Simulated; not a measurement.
Relaxing Co2P

Method: DFT PBE, scalar-relativistic, plane waves, PAW.

The start is a database structure of Co2P, space group P-62m (No. 189).

Input of the last, converged step (default PAW datasets):

```yaml
crystal:
  lattice:
    - [5.7221664666, 0.0, 0.0]
    - [-2.8610832333, 4.9555415247, 0.0]
    - [0.0, 0.0, 3.4041865394]
  atoms:
    - { symbol: Co, position: [0.6021618142, 0.0, 0.5], spin: 0.6 }
    - { symbol: Co, position: [0.3978381858, 0.3978381858, 0.5], spin: 0.6 }
    - { symbol: Co, position: [0.0, 0.6021618142, 0.5], spin: 0.6 }
    - { symbol: Co, position: [0.0, 0.2587015066, 0.0], spin: 0.6 }
    - { symbol: Co, position: [0.7412984934, 0.7412984934, 0.0], spin: 0.6 }
    - { symbol: Co, position: [0.2587015066, 0.0, 0.0], spin: 0.6 }
    - { symbol: P, position: [0.0, 0.0, 0.5] }
    - { symbol: P, position: [0.6666666667, 0.3333333333, 0.0] }
    - { symbol: P, position: [0.3333333333, 0.6666666667, 0.0] }
basis:
  ecutwfc: 420
kpoints:
  mp_grid: { grid: [9, 9, 12] }
hamiltonian:
  xc: pbe
scf:
  occupations: { method: gaussian, width: 0.1 }
output:
  forces: true
  stress: true
  eigenvalues: true
  populations: true
magnetization:
  spin_polarized: true
relax:
  adjacent_minimum: "off"
  f_tol: 0.01
  max_steps: 80
  cell: { stress_tol: 0.05 }
```

Launched as:

```bash
dft run input.yaml --threads 4 --pin off --max-ram 8192MiB --backend cpu --events-out ev --progress --plain --runs-dir out
```

End of the output:

```
--- Stress (GPa, compression-positive) ---
        0.009750       0.000000       0.000000
        0.000000       0.009750       0.000000
        0.000000       0.000000       0.013039
  P = ⅓ Tr σ = 0.0108 GPa (0.108 kbar)
  k-point 0 ↑: bands = ["-77.3324", "-77.3294", "-77.3294", "-77.1724", "-77.1641", "-77.1641", "-40.6850", "-40.6662", "-40.6586", "-40.6586", "-40.6489", "-40.6340", "-40.6340", "-40.6291", "-40.6291", "-40.5748", "-40.5652", "-40.5652", "-40.4983", "-40.4983", "-40.4879", "-40.3652", "-40.3652", "-40.3635", "3.6167", "6.0043", "6.5438", "11.0069", "11.0069", "11.3638", "11.3638", "12.6662", "13.3099", "13.5625", "13.5625", "13.6883", "14.9323", "14.9323", "14.9698", "14.9698", "15.1296", "15.1666", "15.1666", "15.2613", "15.4849", "15.4849", "16.2023", "16.2023", "16.2405", "16.2405", "16.3913", "16.6075", "17.0630", "17.0630", "17.1522", "17.2034", "17.2429", "17.2429", "17.3274", "17.4640", "17.4640", "17.6131", "21.4348", "21.4392", "21.5867", "21.5867", "22.1412", "23.6887", "23.8222", "24.9024", "24.9024", "25.2863", "26.1577"]
  k-point 1 ↑: bands = ["-77.3323", "-77.3293", "-77.3293", "-77.1724", "-77.1641", "-77.1641", "-40.6844", "-40.6661", "-40.6589", "-40.6589", "-40.6471", "-40.6375", "-40.6375", "-40.6283", "-40.6283", "-40.5761", "-40.5624", "-40.5624", "-40.4992", "-40.4992", "-40.4885", "-40.3646", "-40.3646", "-40.3646", "3.6923", "6.0357", "6.5738", "11.0720", "11.0720", "11.4230", "11.4230", "12.5641", "13.2578", "13.4118", "13.5403", "13.5403", "14.7734", "14.7734", "14.9201", "14.9201", "15.1018", "15.2267", "15.2267", "15.3156", "15.6184", "15.6184", "16.1960", "16.1960", "16.2671", "16.2671", "16.3390", "16.5475", "17.0537", "17.0537", "17.1765", "17.2511", "17.2606", "17.2606", "17.3023", "17.4693", "17.4693", "17.6701", "20.8703", "20.9529", "21.5157", "21.5157", "22.7051", "24.1593", "24.5375", "24.9260", "24.9260", "25.0725", "25.0725"]
  k-point 2 ↑: bands = ["-77.3320", "-77.3294", "-77.3294", "-77.1727", "-77.1641", "-77.1641", "-40.6827", "-40.6655", "-40.6597", "-40.6597", "-40.6454", "-40.6454", "-40.6425", "-40.6268", "-40.6268", "-40.5801", "-40.5560", "-40.5560", "-40.5013", "-40.5013", "-40.4901", "-40.3676", "-40.3630", "-40.3630", "3.9150", "6.1181", "6.6584", "11.2592", "11.2592", "11.5915", "11.5915", "12.2650", "12.7405", "13.1089", "13.4702", "13.4702", "14.6442", "14.6442", "14.6979", "14.6979", "15.0496", "15.3869", "15.3869", "15.4388", "15.6777", "15.6777", "16.2177", "16.2402", "16.2402", "16.3808", "16.3808", "16.4089", "17.0266", "17.0266", "17.1252", "17.2222", "17.2985", "17.2985", "17.4741", "17.4892", "17.4892", "17.8146", "20.1840", "20.1905", "21.2628", "21.2628", "23.4355", "23.7136", "23.7136", "24.8176", "24.8176", "25.2184", "25.9228"]
  k-point 83 ↓: bands = ["-76.8241", "-76.8143", "-76.8143", "-76.3583", "-76.3583", "-76.3574", "-40.2817", "-40.2414", "-40.2414", "-40.1937", "-40.1905", "-40.1905", "-40.0276", "-40.0071", "-40.0071", "-39.7308", "-39.7281", "-39.7281", "-39.7247", "-39.7247", "-39.7159", "-39.6053", "-39.6053", "-39.5979", "6.0399", "6.3546", "6.3546", "9.8876", "10.7687", "10.7687", "12.5626", "12.7017", "12.7017", "13.0917", "13.0917", "13.8150", "14.9058", "15.2381", "15.2381", "15.3182", "15.3182", "15.3539", "15.4367", "16.0268", "16.0268", "16.4117", "16.4117", "16.5994", "16.8450", "16.8450", "17.0326", "17.0348", "17.1713", "17.1713", "17.7996", "17.9262", "17.9262", "17.9824", "18.0917", "18.0917", "19.5366", "19.7212", "19.7212", "20.1093", "20.1093", "21.2806", "21.5883", "23.9568", "23.9568", "24.0594", "24.0594", "24.9676", "24.9676"]
--- Relaxed structure (3 steps of the walk, 3 accepted, 1 SCFs on fresh bases) ---
  F+E_penalty+E_count = -33028.46829047 eV   max|allowed force component| = 1.096e-3 eV/Å   (the final SCF, on the basis selected at the relaxed cell)
  cell:  # Å, volume = 96.5900 Å³
    - [5.722392, 0.000000, 0.000000]
    - [-2.861196, 4.955736, 0.000000]
    - [0.000000, 0.000000, 3.406012]
  atoms:
    - { symbol: Co, position: [0.602108, 0.000000, 0.500000] }
    - { symbol: Co, position: [0.397892, 0.397892, 0.500000] }
    - { symbol: Co, position: [0.000000, 0.602108, 0.500000] }
    - { symbol: Co, position: [0.000000, 0.258955, 0.000000] }
    - { symbol: Co, position: [0.741045, 0.741045, 0.000000] }
    - { symbol: Co, position: [0.258955, 0.000000, 0.000000] }
    - { symbol: P, position: [0.000000, 0.000000, 0.500000] }
    - { symbol: P, position: [0.666667, 0.333333, 0.000000] }
    - { symbol: P, position: [0.333333, 0.666667, 0.000000] }
--- Löwdin populations: 9 sites ---
  site symbol q [e]    m [muB]
     0     Co     16.5860     0.8135
     1     Co     16.5860     0.8135
     2     Co     16.5860     0.8135
     3     Co     16.6939     0.2901
     4     Co     16.6939     0.2901
     5     Co     16.6939     0.2901
     6      P      5.1518     0.0083
     7      P      5.1766     0.0018
     8      P      5.1766     0.0018
  spilling = 0.014147 (of n_electrons = 117.000000)
```

Absolute energies hang on the potentials; compare differences alone.

The result has space group P-62m (No. 189). Co on Wyckoff site g (3 atoms of the primitive cell) has 1 P at 2.28 Å, 4 P at 2.44 Å and 6 Co at 2.60–2.63 Å; around Co on Wyckoff site f (3 atoms of the primitive cell) lie 4 P at 2.15–2.26 Å and 8 Co at 2.57–2.63 Å; around P on Wyckoff site b (1 atom of the primitive cell) lie 9 Co at 2.26–2.28 Å; P on Wyckoff site c (2 atoms of the primitive cell) is coordinated by 3 Co at 2.15 Å and 6 Co at 2.44 Å.

Against the elements it lies at -0.50 eV/atom. The zero of energy is the elements' standard structures at the same level; no fitted shifts are applied.

For metals, differences of a few meV/atom aren't resolved.

Symmetry constrained the relaxation, so the result can be a saddle point.

Cost: 5 timed runs behind this (inputs of 2 to 9 atoms) needed 5.6 to 70 s of wall time each (median 22 s), on 1 to 4 threads (processor not recorded). For example: PBE single point, 8.2 s on 4 threads; PBE cell relaxation (2 runs), 22 to 70 s each on 4 threads. Each time covers all that its run computed. The program was a development build.
